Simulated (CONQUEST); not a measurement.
## SnS under changes of volume

One of the cells (24.192 Å³/atom); the others are scaled copies at fixed shape and fractional positions:

```
CELL_PARAMETERS angstrom
3.98700 0.00000 0.00000
0.00000 4.33400 0.00000
0.00000 0.00000 11.20000
ATOMIC_POSITIONS crystal
Sn 0.75000 0.88020 0.88060
Sn 0.25000 0.38020 0.61940
Sn 0.75000 0.61980 0.38060
Sn 0.25000 0.11980 0.11940
S 0.75000 0.52070 0.14920
S 0.25000 0.02070 0.35080
S 0.75000 0.97930 0.64920
S 0.25000 0.47930 0.85080
```

| Quantity | Value |
| --- | --- |
| Program | CONQUEST 1.3 |
| Functional | PBE |
| Potentials or basis | PseudoDojo NC PBE, SZP, grid of 40 × 48 × 108 points |
| k mesh | 7 × 6 × 3 |
| Occupations | fermi-dirac, width 0.05 eV |
| Spin | no spin polarisation |

```tsv
volume (Å³/atom)	energy over the lowest point (meV/atom)	pressure (GPa)	gap on the mesh (eV)	largest force (eV/Å)
22.740	92.69	9.9	0.71	1.126
23.224	?	?	?	?
23.708	43.78	6.4	0.89	0.773
24.192	26.70	4.9	0.95	0.607
24.675	14.12	3.5	1.00	0.462
25.159	5.31	2.3	1.05	0.379
25.643	0.00	1.2	1.09	0.286
```

Problem. What does the run at 23.224 Å³/atom give?

Solution. Energy over the lowest point 65.62 meV/atom; pressure 8.1 GPa; gap on the mesh 0.80 eV; largest force 0.943 eV/Å.

Worked out: A Birch-Murnaghan fit of order 3 (a polynomial in V^(-2/3)) to the other rows has its minimum at 26.24 Å³/atom, just outside them, with B0 = V·E''(V) = 50 GPa and B' = 4.6 at fixed shape and positions, which overstates the stiffness. It gives 65.55 meV/atom at 23.224 Å³/atom, against the run's 65.62, and -dE/dV = 8.1 GPa, against 8.1. A parabola through the other rows of the gap, of slope 4.09 eV per unit of ln V there, gives 0.80 eV, against the run's 0.80.

Energies are extrapolated to zero smearing.

Caveats: the atomic basis is small; spin-orbit coupling is left out, which moves the levels of the heavy elements; an odd mesh through Γ misses points on the zone boundary, where band edges often lie; the basis of atomic orbitals isn't converged, which shifts pressures, moduli and gaps; forces of over 1 eV/Å show positions far from the minimum, so gaps and moduli don't describe the material at rest (some runs).

Time and hardware: 7 timed runs behind this (PBE equation of state) took 45 to 50 s of wall time each (median 48 s), on one thread of Intel Xeon Platinum 8488C (Sapphire Rapids). Launch command: `Conquest`. The hosts were shared, so the times are rough.
